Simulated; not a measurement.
## Charge transition levels of the Cl vacancy in RbCl, term by term

Level of theory: DFT PBEsol, scalar-relativistic, plane waves, PAW. (420 eV cutoff, 2×2×2 k-mesh, shifted by half a step, Gaussian smearing of 0.01 eV, collinear spin in charge 0 alone)

Host crystal, relaxed:

```yaml
crystal:
  lattice:
    - [0.00000, 3.27015, 3.27015]
    - [3.27015, 0.00000, 3.27015]
    - [3.27015, 3.27015, 0.00000]
  atoms:
    - { symbol: Rb, position: [0.00000, 0.00000, 0.00000] }
    - { symbol: Cl, position: [0.50000, 0.50000, 0.50000] }
```

The Cl vacancy was set at (0.500, 0.500, 0.500) of the host cell, in a supercell of 32 sites (1119 Å³), relaxed at fixed cell in each charge q. The host's Kohn–Sham gap is 4.90 eV and its static dielectric constant 5.4 (mean). For each charge: the supercell's free energy over the neutral one with q electrons exchanged at the valence band top, F(q) − F(0) + qE_v; the image-charge term; and the term that aligns the potential far from the defect with the host's.

```
 q F(q) − F(0) + qE_v (eV) image charge (eV) alignment (eV)
+1                   -4.221              0.373          -0.180
 0                    0.000              0.000           0.000
```

Q: Add the terms and find the levels between neighbouring charges, ε(q/q′) = [A(q′) − A(q)]/(q − q′), with and without the two corrections.

A: A(q): -4.027 eV for +1, 0.000 eV for 0.
```json
{"level": "(+1/0)", "corrected (eV over E_v)": "4.03", "uncorrected (eV)": "4.22"}
```

As a check, a point charge in a simple cubic cell of this volume has q²αe²/(2εL) = 0.367 q² eV (e² = 14.40 eV Å, α = 2.837, L = 10.38 Å); the shape of the real cell can change it somewhat. The term grows as q², so it pushes donor levels down and acceptor levels up. The program doubts the alignment for q = +1, so levels beside it are uncertain by about that term.

Q: Which of these charges is lowest with the Fermi level at the valence band top, at mid-gap and at the conduction band bottom?

A: The line A(q) + qE_F that lies lowest gives the charge: +1 at E_F = 0.00 eV, +1 at E_F = 2.45 eV, 0 at E_F = 4.90 eV. Charges beyond those computed could lie lower near the band edges.

Q: The neutral defect forms at 4.39 eV with atoms taken from and returned to the elements. What are the formation energies at those three Fermi levels, and what share of sites would hold the defect at 1200 K with E_F at mid-gap, if the host still stood at that temperature?

A: E_f = E_f(0) + A(q) + qE_F = 0.36, 2.81, 4.39 eV. In the dilute limit the share is exp(−E_f/k_BT) = exp(−2.813/0.1034) = 1.5×10⁻¹², leaving out degeneracy and vibrational entropy. This is the Cl-rich limit; a poorer supply of Cl lowers E_f, in a binary host by up to its heat of formation per Cl atom. The small cell and the narrow Kohn–Sham gap leave errors of tenths of an eV or more, which change the share by orders of magnitude.

Time and hardware: 5 of the runs behind this took 0.98 to 37 s of wall time each (median 7.5 s), on 4 threads of Intel Xeon 6975P-C (Granite Rapids), where recorded. Of these: PBEsol single point (32 atoms), 7.5 s; PBEsol relaxation (2 runs, 31 atoms), 19 to 37 s each. Launch command of the longest: `dft run input.yaml --threads 4 --pin off --max-ram 6144MiB --backend cpu --events-out ev --progress --plain --runs-dir out`. The times give a sense of scale, and aren't a controlled comparison. Some machines were shared with other jobs. The program was a development build.
